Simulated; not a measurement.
**Ag3SI, a database entry at a rescaled volume**

```yaml
crystal:
  lattice:
    - [4.94637, 0.00000, 0.00000]
    - [0.00000, 4.94637, 0.00000]
    - [0.00000, 0.00000, 4.94637]
  atoms:
    - { symbol: Ag, position: [0.50000, 0.50000, 0.00000] }
    - { symbol: Ag, position: [0.00000, 0.50000, 0.50000] }
    - { symbol: Ag, position: [0.50000, 0.00000, 0.50000] }
    - { symbol: S, position: [0.50000, 0.50000, 0.50000] }
    - { symbol: I, position: [0.00000, 0.00000, 0.00000] }
```

Single point with r2SCAN, no spin polarisation. Cutoff 500 eV, PAW datasets, 5×5×5 Γ-centred k mesh, fermi-dirac filling (width 0.1 eV).

Q: Is the cell too large or too small?

A: The pressure is 0.4 GPa (compression positive), so with the atoms held at these fractions the cell is close to zero pressure.

Q: Metal or insulator? Give the gap.

A: The gap is 1.18 eV, indirect (the least direct gap found is 1.52 eV). A semilocal functional usually gives too small a gap.

Q: What is the character of the valence top and the conduction bottom?

A: Within 0.7 eV of the edges, the states project mainly on I p (36 %), Ag d (32 %) and S p (24 %) below the gap and on Ag s (67 %) and S s (16 %) above it.

Q: Describe some of the short contacts.

A: Ag–S at 2.47 Å: least valence density 0.44 e/Å³ and ELF 0.27 there. I–Ag at 3.50 Å: least valence density 0.09 e/Å³ and ELF 0.07 there. Both are smooth PAW fields, read partly inside the augmentation spheres.

Origin: a database entry at a rescaled volume. Caveats: no spin-orbit coupling, which can shift this gap by tenths of an eV.

Run time: the run behind this (5 atoms in its input) took 70 s of wall time on one thread (processor not recorded). The program was a development build.
